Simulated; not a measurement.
**MgTe2: competing structures**

The calculation used an electronic-structure code, DFT PBE, scalar-relativistic, plane waves, PAW. Settings: cutoff 420 eV, Γ-centred meshes no coarser than 0.19 Å⁻¹ for metals and 0.3 Å⁻¹ for insulators (2π included), Gaussian smearing.

Temperature and zero-point effects are left out. The comparison covers the computed candidates alone. For metals, differences of a few meV/atom aren't resolved. Spin–orbit coupling is left out. No run is spin-polarised.

```csv
#,started from,space group,atoms,V (Å³/atom),ΔE (meV/atom),gap on mesh (eV)
1,database cell,Pa-3 (No. 205),12,29.9,0,1.12
2,fluorite type,Fm-3m (No. 225),3,30.3,328,0.00
3,beta-cristobalite type,Fd-3m (No. 227),6,81.0,834,0.00
```

The lowest structure: Space group Pa-3 (No. 205), cubic, a = 7.109 Å. Mg has 6 Te at 2.98 Å; Te is coordinated by 1 Te at 2.79 Å and 3 Mg at 2.98 Å. Its energy against the elements is -0.581 eV/atom. Formation energies are uncorrected and refer to the lowest elemental structures computed at the same level.

Space group Pa-3 (No. 205). a = 7.109 Å, b = 7.109 Å, c = 7.109 Å, α = 90.00°, β = 90.00°, γ = 90.00°
```tsv
atom	site	symmetry	x	y	z
Mg	4a	.-3.	0.0000	0.0000	0.0000
Te	8c	.3.	0.3867	0.3867	0.3867
```

The second: Space group Fm-3m (No. 225), cubic, a = 7.135 Å. Mg has 8 Te at 3.09 Å; Te is coordinated by 4 Mg at 3.09 Å and 6 Te at 3.57 Å.

Cost: 7 of the runs behind this (inputs of 2 to 12 atoms) took 5.3 s to 2.4 min of wall time each (median 16 s), on one thread of AMD EPYC 9B45 (Zen 5) or Intel Xeon 6975P-C (Granite Rapids), where recorded. Some hosts were shared, so the times are rough. The program was a development build.
